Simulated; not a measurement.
Two states of RbFe$_{2}$S$_{3}$

```
CELL_PARAMETERS angstrom
4.57125 5.57407 0.00000
4.57125 -5.57407 0.00000
0.00000 0.00000 -5.39911
ATOMIC_POSITIONS crystal
Rb 0.66870 0.33130 0.75000
Rb 0.33130 0.66870 0.25000
Fe 0.85230 0.85230 0.00000
Fe 0.14770 0.14770 0.50000
Fe 0.14770 0.14770 0.00000
Fe 0.85230 0.85230 0.50000
S 0.11510 0.88490 0.75000
S 0.88490 0.11510 0.25000
S 0.61580 0.83540 0.75000
S 0.38420 0.16460 0.25000
S 0.83540 0.61580 0.25000
S 0.16460 0.38420 0.75000
```

Level: PBEsol, with U_eff = 4.97 eV on Fe d (atomic projectors); 420 eV; 3×3×4 Γ-centred mesh; cold occupations (width 0.0497 eV); the program, fixed geometry.

State A: Fe3 down, Fe4 up, Fe5 down, Fe6 up (collinear spin). State B: Fe3 up, Fe4 up, Fe5 down, Fe6 down (collinear spin).

**Question.** Compare the two self-consistent states.

**Answer.** State A is lower by 46.7 meV an atom at zero smearing.

```json
{"state": "A", "free energy (meV/atom)": "0.0", "largest moment in a small sphere (μB)": "3.04", "net moment (μB/cell)": "0.00", "gap on mesh (eV)": "1.10", "pressure (GPa)": "4.1", "largest force (eV/Å)": "1.29"}
{"state": "B", "free energy (meV/atom)": "46.7", "largest moment in a small sphere (μB)": "3.10", "net moment (μB/cell)": "0.00", "gap on mesh (eV)": "0.66", "pressure (GPa)": "4.5", "largest force (eV/Å)": "1.20"}
```

Origin: a database entry at a rescaled volume. Caveats: gaps of Fe, Co and Ni magnets come out low on these datasets; an odd or shifted mesh can miss the band edges, so this level's true gap may be smaller.

Cost: of two timed runs behind this (inputs of 12 atoms), the shorter needed 4 min of wall time and the longer 5.7 min, on 2 threads (processor not recorded). The program was a development build.
